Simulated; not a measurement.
# LaTe under changes of volume

One of the cells (30.491 Å³/atom); the others are scaled copies at fixed shape and fractional positions:

```xyz
2
Lattice="3.9361 0.0000 0.0000 0.0000 3.9361 0.0000 0.0000 0.0000 3.9361" Properties=species:S:1:pos:R:3 pbc="T T T"
La    0.0000    0.0000    0.0000
Te    1.9680    1.9680    1.9680
```

The cell comes from a database or a generator and needn't be the stable form of this composition.

* Program: an electronic-structure code
* Functional: PBE
* Potentials or basis: built-in PAW
* Cutoff: 420 eV (not typed: the program's choice for these potentials)
* k mesh: 7 × 7 × 7
* Occupations: fermi-dirac, width 0.05 eV
* Spin: no spin polarisation

| volume (Å³/atom) | energy over the lowest point (meV/atom) | pressure (GPa) |
| --- | --- | --- |
| 28.661 | ? | ? |
| 29.271 | 10.83 | 2.8 |
| 29.881 | 2.94 | 1.4 |
| 30.491 | 0.00 | 0.2 |
| 31.100 | 1.50 | -0.9 |
| 31.710 | 7.01 | -1.9 |
| 32.320 | 16.12 | -2.8 |

Problem. What does the run at 28.661 Å³/atom give?

Solution. Energy over the lowest point 24.22 meV/atom; pressure 4.3 GPa.

Worked out: A Birch-Murnaghan fit of order 3 (a polynomial in V^(-2/3)) to the other rows has its minimum at 30.58 Å³/atom with B0 = V·E''(V) = 58 GPa and B' = 4.3. It gives 24.22 meV/atom at 28.661 Å³/atom, against the run's 24.22, and -dE/dV = 4.3 GPa, against 4.3.

Energies are extrapolated to zero smearing.

Timing: 7 timed runs behind this (PBE single point; inputs of 2 atoms) took 1.2 to 1.8 s of wall time each (median 1.4 s), on 2 threads of Intel Xeon at 2.7 GHz. Launch command: `dft run input.yaml --threads 2 --pin off --max-ram 5120MiB --backend cpu --events-out ev --progress --plain --runs-dir out`. The hosts were shared, so the times are rough. The program was a development build.
